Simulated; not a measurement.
**Notes on Sc3OsC4**

```
Sc Os C
1.0
     0.00000    4.44134    0.00000
     3.29883    0.00000    0.00000
     1.64942    2.22067   -6.12601
Sc Os C
3 1 4
Direct
  0.50000 0.00000 0.00000
  0.19096 0.19096 0.61808
  0.80904 0.80904 0.38192
  0.00000 0.50000 0.00000
  0.53279 0.37139 0.25722
  0.20999 0.37139 0.25722
  0.46721 0.62861 0.74278
  0.79001 0.62861 0.74278
```

Level: r2SCAN, no spin polarisation; 500 eV; 7×7×7 Γ-centred mesh; fermi-dirac occupations (width 0.1 eV); the program, fixed geometry.

Q: Is the cell too large or too small?

A: The pressure is 6.0 GPa (compression positive), so with the atoms held at these fractions the cell would first expand.

Q: Is there a gap?

A: It is a metal, with about 2.3 states/eV a cell as the mean within 0.25 eV of the Fermi level, mostly C p (35 %), Sc d (35 %) and Os d (25 %).

Q: Are the atoms at rest?

A: Nearly at rest: the largest force is 0.022 eV/Å.

Origin: a database entry at a rescaled volume.

Cost: the run behind this (8 atoms in its input) took 2.2 min of wall time on one thread (processor not recorded). The program was a development build.
